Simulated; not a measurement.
## Exchange couplings of CrPdO2 (R-3m)

```
CELL_PARAMETERS angstrom
1.47206 0.84989 6.01940
-1.47206 0.84989 6.01940
0.00000 -1.69978 6.01940
ATOMIC_POSITIONS crystal
Cr 0.50000 0.50000 0.50000
Pd 0.00000 0.00000 0.00000
O 0.88867 0.88867 0.88867
O 0.11133 0.11133 0.11133
```

Geometry: a structure from the Materials Project; nothing is relaxed.

Settings: LDA, 10×10×10 k mesh, Fermi–Dirac smearing of 0.05 eV. PAW means the program on its default frozen-core files. Site moments are integrated in spheres about the atoms. Start moments (μB): Cr1 2.3.

Site moments (μB): Cr1 2.26, Pd2 -0.03, O3 0.01, O4 0.01. Cell moment 2.74 μB.

Couplings come from the force theorem (directions of the magnetic atoms constrained, all else relaxed) on a 10×10×10 mesh, with E = −Σ J e_i·e_j over ordered pairs of unit vectors, so positive J favours parallel moments.

```json
{"pair": "Cr1–Cr at 2.94 Å", "count": "6", "J PAW (meV)": "-8.67"}
{"pair": "Cr1–Cr at 5.10 Å", "count": "6", "J PAW (meV)": "+0.96"}
{"pair": "Cr1–Cr at 5.89 Å", "count": "6", "J PAW (meV)": "-0.18"}
{"pair": "Cr1–Cr at 6.25 Å", "count": "6", "J PAW (meV)": "-0.50"}
{"pair": "Cr1–Cr at 6.91 Å", "count": "6", "J PAW (meV)": "-1.84"}
{"pair": "Cr1–Cr at 7.51 Å", "count": "12", "J PAW (meV)": "+0.40"}
{"pair": "Cr1–Cr at 7.79 Å", "count": "12", "J PAW (meV)": "-0.04"}
{"pair": "Cr1–Cr at 8.59 Å", "count": "12", "J PAW (meV)": "-0.31"}
```

Task: Is the state computed the order that its own couplings prefer?

Result: Not by these couplings: some rotation of the moments lowers the energy, and mean field orders first at q = (0.100, -0.500, -0.100) in reciprocal cell vectors, among the points of this mesh, so no ordering temperature is read from this state.

The couplings come from one mesh, and their convergence in k wasn't tested.

They shouldn't be read as transferable Heisenberg parameters: they are taken about a state that they themselves reject, with itinerant moments.

The PAW files were made with PBE; the program remakes their cores once for the run's functional and then keeps them frozen. The runs typed with the search for lower states off end where their start leads. The magnetic state is the one that this cell and start allow. It needn't be the compound's measured order, which may need a larger cell or be absent.

The run behind this (4 atoms in its input) took 10 min of wall time on 2 threads of Arm Neoverse V1, with a peak memory of 1.6 GiB. Command: `dft run input.yaml --threads 2 --pin off --max-ram 6144MiB --backend cpu --events-out ev --progress --plain --runs-dir out`. The host was shared with other jobs. The program was a development build.
